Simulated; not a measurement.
# CrHgO₄: do the settings matter for the field gradients?

Cell: a Materials Project structure (computed, not necessarily an observed phase).

```cif
data_CrHgO4
_symmetry_space_group_name_H-M 'P2_1/c'
_symmetry_Int_Tables_number 14
_cell_length_a 5.5323
_cell_length_b 8.4704
_cell_length_c 8.8265
_cell_angle_alpha 90.000
_cell_angle_beta 124.414
_cell_angle_gamma 90.000
loop_
_atom_site_label
_atom_site_type_symbol
_atom_site_symmetry_multiplicity
_atom_site_Wyckoff_symbol
_atom_site_fract_x
_atom_site_fract_y
_atom_site_fract_z
Cr Cr 4 e 0.3914 0.3109 0.1616
Hg Hg 4 e 0.9107 0.4611 0.6641
O9 O 4 e 0.7258 0.2791 0.2208
O13 O 4 e 0.2313 0.4333 0.9917
O17 O 4 e 0.2030 0.3602 0.6027
O21 O 4 e 0.4080 0.1138 0.8433
```

One atom of each set is listed.

Reference run. Level of theory: DFT, PBE, plane waves and PAW, scalar-relativistic, 420 eV cutoff, Γ-centred 5×3×4 k-points, Fermi–Dirac smearing 0.02 eV.

Question: The input is changed as follows: `kpoints.mp_grid.grid`: [5, 3, 4] → [2, 1, 1]. What happens to V_zz (10²¹ V/m²) and η?

Answer: 

| site | V_zz reference | η reference | V_zz changed | η changed |
| --- | --- | --- | --- | --- |
| Cr | 2.33 | 0.38 | 2.46 | 0.55 |
| Hg | -21.7 | 0.54 | -21.8 | 0.56 |
| O9 | -4.62 | 0.52 | -4.57 | 0.53 |
| O13 | -3.80 | 0.99 | 3.86 | 0.98 |
| O17 | 6.86 | 0.87 | 6.94 | 0.87 |
| O21 | 5.45 | 0.50 | 5.48 | 0.51 |

The largest change of V_zz along a kept axis is on Cr, from 2.33 to 2.46. The whole tensor moves most on Hg, by 0.50 along its most changed direction. In per cent, |V_zz| changes by +6 on Cr, 0 on Hg, -1 to +1 on O (all sites that start above 0.5, bar those whose gradient vanishes or changes sign or whose main axis turns by over 40°). Where |V_zz| stays above 0.1 and the axes keep their order, η moves most on Cr, from 0.38 to 0.55. On O13 the largest principal value lies along another axis in the second run, so the two V_zz can't be compared directly. SCF iterations: 11 and 11. In the changed run the k-mesh is coarser than the standard one, so its values aren't converged ones.

On the reference run: Spin–orbit coupling is left out, which by the program's warning shifts gradients at and beside heavy atoms such as Hg by some per cent, and by up to a factor of two.

Run times: of two timed runs behind this (inputs of 24 atoms), the shorter took 11 s of wall time and the longer 95 s, on one thread of Intel Xeon Platinum 8488C (Sapphire Rapids). Launch command: `dft run input.yaml --threads 1 --pin off --max-ram 3072MiB --backend cpu --events-out ev --progress --plain --runs-dir out`. The hosts were shared with other jobs. The program was a development build.
